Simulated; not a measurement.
## BW: the effect of functional

The system is BW.

```xyz
4
Lattice="1.5486 -4.1545 0.0000 1.5486 4.1545 0.0000 0.0000 0.0000 3.0319" Properties=species:S:1:pos:R:3 pbc="T T T"
W     1.5486    2.9529    0.7580
W     1.5486   -2.9529    2.2740
B     1.5486    0.5070    0.7580
B     1.5486   -0.5070    2.2740
```

The cell comes from a database or a generator and needn't be the stable form of this composition.

The cell isn't the ideal one: volume scaled by 0.94.

Alike in all runs:

* Program: an electronic-structure code
* Task: single point
* Potentials or basis: all-electron LAPW, scalar-relativistic
* Basis error allowed: 0.002 eV/atom
* k mesh: 9 × 9 × 9
* Occupations: fermi-dirac, width 0.05 eV
* Spin: no spin polarisation

```tsv
functional	cutoff	pressure (GPa)	largest force (eV/Å)
LDA	265 eV (chosen from the basis error)	?	?
PBEsol	263 eV (chosen from the basis error)	20.3	0.21
r2SCAN	263 eV (chosen from the basis error)	23.8	0.19
```

Problem. What does the run with functional LDA give?

Solution. Pressure 13.4 GPa; largest force 0.17 eV/Å.

Wall-clock times with 4 atoms in the input: LDA single point, 37 s; PBEsol single point, 41 s; r2SCAN single point, 53 s. They ran on 2 threads of AMD EPYC 7R43 (Zen 3). This isn't a like-for-like benchmark. The hosts were shared with other jobs. The program was a development build.
